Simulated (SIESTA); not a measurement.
Runs of SIESTA 5.4.2 on NiPt. It takes space group P4/mmm (No. 123, tetragonal). Conventional cell: a = 2.710 Å, b = 2.710 Å, c = 3.578 Å, α = 90.00°, β = 90.00°, γ = 90.00°. Pt (site symmetry 4/mmm) has 8 Ni at 2.62 Å and 4 Pt at 2.71 Å as nearest neighbours. Ni (site symmetry 4/mmm) has 8 Pt at 2.62 Å and 4 Ni at 2.71 Å as nearest neighbours. The cell comes from a database or a generator and needn't be the stable form of this composition.

```tsv
cell	gap on the mesh (eV)	pressure (GPa)	moment (μB)
relaxed to 20 GPa	none	20.0	1.05
relaxed to 10 GPa	none	10.0	(a)
relaxed to 5 GPa	none	4.9	1.14
relaxed	none	0.0	1.16
```

Alike in all rows: task relaxation of cell and atoms; level PBEsol; potentials or basis PseudoDojo 0.4 standard (PBEsol files), DZP (energy shift 0.003 Ry; two zetas on semicore shells); spin collinear, ferromagnetic start; k mesh 8 × 8 × 6; smearing fermi-dirac 0.05 eV; grid cutoff 800 Ry; energy shift 0.003 Ry.

Fill in the values left out.

(a) 1.12.

Caveats: short orbitals over semicore shells can move pressures by several GPa; the basis of atomic orbitals isn't converged, which shifts pressures, moduli and gaps.

A k mesh can miss the band edges, and the runs leave out spin-orbit coupling on Pt.

A gap of «none» marks a metal or a gap under the smearing width.

Cost: 4 timed runs behind this (PBEsol cell relaxation; inputs of 2 atoms) took 5 to 8.8 min of wall time each, on one thread of Intel Xeon Platinum 8488C (Sapphire Rapids). Launch command of the longest: `siesta < NiPt.fdf > NiPt.out 2>&1`. The hosts were shared with other jobs, which can slow a run.
